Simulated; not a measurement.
A plane-wave DFT run (scalar-relativistic PAW potentials unless the input names others): input and command.

```yaml
crystal:
  lattice:
    - [4.9008103271, 0.0, 0.0]
    - [-2.4504051636, 4.2442262424, 0.0]
    - [0.0, 0.0, 4.5363515158]
  atoms:
    - { symbol: V, position: [0.6643846466, 0.0, 0.7529884361] }
    - { symbol: V, position: [0.6643846466, 0.6643846466, 0.2470115639] }
    - { symbol: V, position: [0.0, 0.3356153534, 0.2470115639] }
    - { symbol: V, position: [0.0, 0.6643846466, 0.7529884361] }
    - { symbol: V, position: [0.3356153534, 0.3356153534, 0.7529884361] }
    - { symbol: V, position: [0.3356153534, 0.0, 0.2470115639] }
    - { symbol: "N", position: [0.0, 0.0, 0.0] }
    - { symbol: "N", position: [0.3333333333, 0.6666666667, 0.5] }
    - { symbol: "N", position: [0.6666666667, 0.3333333333, 0.5] }
basis:
  ecutwfc: 420
kpoints:
  mp_grid: { grid: [12, 12, 10] }
hamiltonian:
  xc: pbe
  pseudopotentials: { kind: nc }
scf:
  occupations: { method: gaussian, width: 0.15 }
  max_iter: 80
output:
  forces: true
  eigenvalues: true
  stress: true
magnetization:
  spin_polarized: true
  spin_orbit: true
```

```bash
dft run input.yaml --threads 2 --pin off --max-ram 5120MiB --backend cpu --events-out ev --progress --plain --runs-dir out
```

Task: What is wrong with this input?

Result: The program refuses it, because of spin-orbit coupling on scalar files and without noncollinear: true (magnetization: not typed → {"spin_polarized": true, "spin_orbit": true}; hamiltonian.pseudopotentials: not typed → {"kind": "nc"}). Without those keys it is accepted.

Abridged log:
```
Error: 2 input errors — fix all and re-run
  1. inconsistent input (magnetization.spin_orbit, magnetization.noncollinear): true requires noncollinear: true — spin–orbit coupling acts on 2-spinor wavefunctions; set both flags
  2. inconsistent input (magnetization.spin_orbit, hamiltonian.pseudopotentials.kind): true requires a fully-relativistic hamiltonian.pseudopotentials.kind (nc_fr or paw_fr), or kind: all_electron without datasets and paw, which then solves Dirac's equation on LAPW. paw_fr resolves this project's PAW files (source: dft) by j as it reads them
```